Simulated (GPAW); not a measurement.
**Fe: relaxation of cell and atoms with PBE+D3**

Fe:

```
Fe
1.0
     2.43416    0.00000    0.00000
    -1.21708    2.10804    0.00000
     0.00000    0.00000    3.84193
Fe
2
Cartesian
  1.2171 0.7027 2.8815
  0.0000 1.4054 0.9605
```

This isn't the form of Fe at room conditions, which is bcc.

```yaml
Program: GPAW 26.7.0
Task: relaxation of cell and atoms
Functional: PBE
Dispersion: D3
Potentials_or_basis: GPAW PAW data sets (gpaw-data 1.2.1)
Cutoff: 600 eV
Basis: pw
k_mesh: 9 × 9 × 5
Occupations: fermi-dirac, width 0.05 eV
Spin: collinear spin, ferromagnetic start
Starting_moments: "[3.0, 3.0] μB"
Maxiter: 150
Optimizer: BFGS
Fmax: 0.01 eV/Å
Max_steps: 60
```

```
Relaxed volume                         : 10.08 Å³/atom
Relaxed cell                           : a = 2.448 Å, b = 2.448 Å, c = 3.881 Å, α = 90.00°, β = 90.00°, γ = 120.00°
Space group after relaxing (to 0.05 Å) : P6_3/mmc (No. 194)
Energy gained by relaxing              : 5.0 meV/atom
Ionic steps                            : 5
Pressure after relaxing                : -0.1 GPa
Band gap on the k mesh                 : none (metal or under the smearing width)
Net moment                             : 0.00 μB per cell
Dispersion energy per atom             : -0.353 eV
```

Stress tensor (GPa, compression positive):
```
-0.13  0.00  0.00
 0.00 -0.13  0.00
 0.00  0.00 -0.01
```

The path:
| step | energy change (eV) | largest force (eV/Å) | pressure (GPa) | volume (Å³) |
| --- | --- | --- | --- | --- |
| 1 | 0.0000 | 0.0000 | 6.98 | 19.71 |
| 2 | -0.0066 | 0.0000 | 3.93 | 19.90 |
| 3 | -0.0100 | 0.0000 | 0.05 | 20.14 |
| 4 | -0.0100 | 0.0000 | -0.05 | 20.15 |
| 5 | -0.0100 | 0.0000 | -0.09 | 20.15 |

Final structure:
```
Fe
1.0
     2.44841    0.00000    0.00000
    -1.22420    2.12038    0.00000
     0.00000    0.00000    3.88144
Fe
2
Direct
  0.66667 0.33333 0.75000
  0.33333 0.66667 0.25000
```

Levels at points of the mesh, in eV from the Fermi level:
Spin up:
| k point | band 5 | band 6 | band 7 | band 8 | band 9 | band 10 | band 11 | band 12 |
| --- | --- | --- | --- | --- | --- | --- | --- | --- |
| (0.00, 0.00, 0.00) | -1.62 | -1.27 | -1.27 | -0.90 | -0.90 | 0.33 | 0.69 | 0.69 |
Spin down:
| k point | band 5 | band 6 | band 7 | band 8 | band 9 | band 10 | band 11 | band 12 |
| --- | --- | --- | --- | --- | --- | --- | --- | --- |
| (0.00, 0.00, 0.00) | -1.62 | -1.27 | -1.27 | -0.90 | -0.90 | 0.33 | 0.69 | 0.69 |

Run time: 120 s on 1 thread of Arm Neoverse V1, with other jobs on the host, peak memory 0.22 GiB.

Caveat: each step starts from the last one's moments, so a moment once lost doesn't come back; the starting moments collapsed, and a magnetic state may lie lower; the real-space grid changes only in steps as the cell moves; pairwise dispersion overbinds metals, which lowers pressure and volume.
